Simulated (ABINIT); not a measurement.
# AlP (F-43m) in ABINIT: further runs, part 2 of 2

ABINIT 10.8.3 (patched build). Earlier steps stand in the parts before.

## 3. Single point, LDA (cell relaxed)

The input, run.abi:

```
pp_dirpath "./"
pseudos "P.upf, Al.upf"

acell 3*1.0
rprim
     0.0000000000     5.1281924922     5.1281924922
     5.1281924922     0.0000000000     5.1281924922
     5.1281924922     5.1281924922     0.0000000000
ntypat 2
znucl 15 13
natom 2
typat 1 2
xcart
     4.0705839000     4.0705839000     4.0705839000
     0.0000000000     0.0000000000     0.0000000000 Angstrom
chkprim 0
chksymtnons 0
tolsym 1.0e-6

ecut 24.0

kptopt 1
ngkpt 6 6 6
nshiftk 1
shiftk 0.0 0.0 0.0

ixc 7

nband 8
occopt 3
tsmear 0.05 eV

nstep 100
tolvrs 1.0e-10

iomode 3
prtwf 0
prteig 0
prtebands 0
enunit 2
prtvol 2
prtden 1
prtvha 1
prtvclmb 1
prtpot 1
prtelf 1
```

Potentials or basis: PseudoDojo NC SR LDA v0.4.1 standard.

Launch:

```bash
abinit run.abi > log 2>&1
```

run.abo:

```text
.Version 10.8.3 of ABINIT
 Symmetries : space group F-4 3 m (#216); Bravais cF (face-center cubic)
================================================================================
 Values of the parameters that define the memory need of the present run
     intxc =       0    ionmov =       0      iscf =       7    lmnmax =       6
     lnmax =       6     mgfft =      32  mpssoang =       3    mqgrid =    3001
     natom =       2  nloc_mem =       1    nspden =       1   nspinor =       1
    nsppol =       1      nsym =      24    n1xccc =    2501    ntypat =       2
    occopt =       3   xclevel =       1
       mpw =        1527          nfft =       32768          nkpt =          16
================================================================================
================================================================================

--------------------------------------------------------------------------------
------------- Echo of variables that govern the present computation ------------
[... 347 lines left out ...]
- sigma(3 3)=  6.58604719E-03  sigma(2 1)=  0.00000000E+00

== END DATASET(S) ==============================================================
================================================================================

 -outvars: echo values of variables after computation  --------
            acell      1.0000000000E+00  1.0000000000E+00  1.0000000000E+00 Bohr
           etotal     -9.3618901254E+00
            fcart     -0.0000000000E+00 -0.0000000000E+00 -0.0000000000E+00
                      -0.0000000000E+00 -0.0000000000E+00 -0.0000000000E+00
            rprim      0.0000000000E+00  5.1281924922E+00  5.1281924922E+00
                       5.1281924922E+00  0.0000000000E+00  5.1281924922E+00
                       5.1281924922E+00  5.1281924922E+00  0.0000000000E+00
           strten      2.2385519415E-07  2.2385519415E-07  2.2385519415E-07
                       0.0000000000E+00  0.0000000000E+00  0.0000000000E+00
           xangst      4.0705839000E+00  4.0705839000E+00  4.0705839000E+00
                       2.7673804007E-09  2.7673801747E-09  2.7673801747E-09
             xred      7.5000000051E-01  7.5000000051E-01  7.5000000051E-01
                       5.0988629985E-10  5.0988638312E-10  5.0988638312E-10
 Calculation completed.
```

Results:

```
Free energy                                           : -254.7500 eV
Pressure                                              : 0.0 GPa
Band gap on the k mesh                                : 1.42 eV, indirect (least direct gap 3.24 eV)
Valence electrons inside the program's atomic spheres : P 2.88; Al 0.95
```

## 4. Single point, LDA

The input, run.abi:

```
# Pseudopotentials
pp_dirpath "./"
pseudos "P.upf, Al.upf"

# Structure
acell 3.8544390642 3.8544390642 3.8544390642 Angstrom
rprim
     0.0000000000     0.7071067812     0.7071067812
     0.7071067812     0.0000000000     0.7071067812
     0.7071067812     0.7071067812     0.0000000000
ntypat 2
znucl 15 13
natom 2
typat 1 2
xred
     0.7500000000     0.7500000000     0.7500000000
     0.0000000000     0.0000000000     0.0000000000

# Plane-wave basis
ecut 18.0

# k points
kptopt 1
ngkpt 6 6 6
nshiftk 1
shiftk 0.0 0.0 0.0

# Exchange and correlation
ixc 7

# Bands and occupations
nband 8
occopt 3
tsmear 0.00183747

# SCF cycle
nstep 100
tolvrs 1.0e-10

# Output
iomode 3
prtwf 0
prtden 0
prteig 0
prtebands 0
```

Launch:

```bash
abinit run.abi > log 2>&1
```

Results (log left out):

| Quantity | Value |
| --- | --- |
| Free energy | -254.7472 eV |
| Pressure | -1.2 GPa |
| Band gap on the k mesh | 1.44 eV, indirect (least direct gap 3.13 eV) |
| Valence electrons inside the program's atomic spheres | P 2.85; Al 0.94 |

Levels at points of the mesh, in eV from the valence-band top:
```csv
k point,band 1,band 2,band 3,band 4,band 5,band 6,band 7,band 8
"(0.00, 0.00, 0.00)",-11.54,0.00,0.00,0.00,3.13,4.48,4.48,4.48
"(0.50, 0.00, 0.00)",-9.84,-5.60,-0.77,-0.77,2.67,4.74,4.74,8.09
"(0.50, 0.50, 0.00)",-9.16,-5.37,-2.13,-2.13,1.44,2.34,10.92,10.92
```

Caveat: the cutoff is short for stress, so the pressure is rough. A k mesh can miss the band edges.

## 5. The runs side by side

| task | cell | cutoff (eV) | cell freedom (optcell) | optimiser (ionmov) | cutoff smearing ecutsm (Ha) | force stop (Ha/bohr) | gap on the mesh (eV) | pressure (GPa) |
| --- | --- | --- | --- | --- | --- | --- | --- | --- |
| relaxation of cell and atoms | relaxed | 653 | 2 | 2 | 0.5 | 2e-05 | 1.42 | 0.0 |
| single point | cell relaxed | 653 | - | - | - | - | 1.42 | 0.0 |
| single point | as given | 490 | - | - | - | - | 1.44 | -1.2 |

Alike in all rows: level LDA; potentials or basis PseudoDojo NC SR LDA v0.4.1 standard; no spin polarisation; k mesh 6 × 6 × 6; smearing fermi-dirac 0.05 eV.

Caveats: the cutoff is short for stress, so the pressure is rough (some runs).

Total energies depend on the potentials used, so only differences within one code and one set of settings carry meaning.
